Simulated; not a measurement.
Stoichiometric slabs of NbAs2 (C2/m (No. 12)), cut along different planes. They are 11 to 13 Å thick, cut from the relaxed bulk and then relaxed; γ is the mean of both faces, φ the top face's.

```cif
data_structure
_symmetry_space_group_name_H-M 'C2/m'
_symmetry_Int_Tables_number 12
_cell_length_a 9.4348
_cell_length_b 3.4107
_cell_length_c 7.8682
_cell_angle_alpha 90.000
_cell_angle_beta 119.405
_cell_angle_gamma 90.000
_cell_volume 220.57
loop_
_atom_site_label
_atom_site_type_symbol
_atom_site_symmetry_multiplicity
_atom_site_Wyckoff_symbol
_atom_site_fract_x
_atom_site_fract_y
_atom_site_fract_z
_atom_site_occupancy
Nb1 Nb 4 i 0.84319 0.50000 0.30418 1
As1 As 4 i 0.64148 0.00000 0.02851 1
As2 As 4 i 0.09486 0.00000 0.39321 1
```

The calculation used an electronic-structure code, DFT PBE, scalar-relativistic, plane waves, PAW. Cutoff 420 eV, k spacing 0.19 to 0.25 Å⁻¹, dipole correction; spin where the bulk is magnetic.

```tsv
slab	cell (Å²)	γ as cut (J/m²)	γ relaxed (J/m²)	φ (eV)
(111), NbAs/NbAs	41.2	1.36	1.24	4.64
(001), As/As	16.1	1.68	1.38	4.87
(001), Nb/As	16.1	1.93	1.40	3.98
```

**Question.** Estimate γ for (100), As/As (cell 26.8 Å², bulk gap 0.0 eV).

**Answer.** 1.55 J/m² as cut and 1.41 J/m² relaxed, the highest of the 4.

**Question.** Which of these faces must appear on a crystal's equilibrium shape?

**Answer.** By Wulff's rule each face lies at a distance from the centre in proportion to its γ, so the lowest, (111), NbAs/NbAs at 1.24 J/m², lies nearest and is sure to appear among those computed; areas also depend on angles and on how many equivalent faces there are.

Where a slab's two faces differ, γ is their mean, each face has its own, which moves with the chemical potentials, and such polar cuts usually reconstruct, which these small cells can't show; the order above holds for the means.

Time and hardware: 14 of the runs behind this took 4.8 s to 32 min of wall time each (median 2.4 min), on 1 to 4 threads of Arm Neoverse V2 or Intel Xeon 6975P-C (Granite Rapids), where recorded. For example: PBE cell relaxation (6 atoms), 90 s on 2 threads; PBE single point (7 runs, 6 to 30 atoms), 15 s to 4.7 min each on 1 to 4 threads; PBE relaxation (4 runs, 12 to 30 atoms), 14 to 32 min each on 1 to 4 threads. The times give a sense of scale, and aren't a controlled comparison. Some hosts were shared, and the program was a development build.
